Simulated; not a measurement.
## PbO (Litharge): equation of state with PBE

Crystal: PbO (Litharge).

```xyz
4
Lattice="3.9900 0.0000 0.0000 0.0000 3.9900 0.0000 0.0000 0.0000 5.0100" Properties=species:S:1:pos:R:3 pbc="T T T"
Pb    1.9950    0.0000    3.8076
Pb    0.0000    1.9950    1.2024
O     1.9950    1.9950    0.0000
O     0.0000    0.0000    0.0000
```

```json
{"Program": "unnamed code", "Task": "equation of state", "Functional": "PBE", "Potentials or basis": "built-in PAW", "Cutoff": "420 eV", "Density cutoff": "1680 eV", "k mesh": "7 × 7 × 6", "Occupations": "fermi-dirac, width 0.05 eV", "Spin": "spin-orbit coupling, no magnetisation"}
```

```yaml
Equilibrium_volume: 20.65 Å³/atom
Bulk_modulus_at_fixed_shape_and_positions: 74 GPa
Pressure_derivative_of_the_bulk_modulus: 4.5
```

Energy against volume, from the lowest point:
```tsv
volume (Å³/atom)	energy (meV/atom)
18.744	48.07
19.142	28.87
19.541	14.97
19.940	5.85
20.339	1.01
20.738	0.00
21.136	2.47
```

All runs of the series together: 3.9 min on 2 threads of Arm Neoverse N1, with other jobs on the host.

Caveat: the cell was scaled at fixed shape and fractional positions, which overstates the stiffness of a crystal with free parameters, most of all of layers and chains.
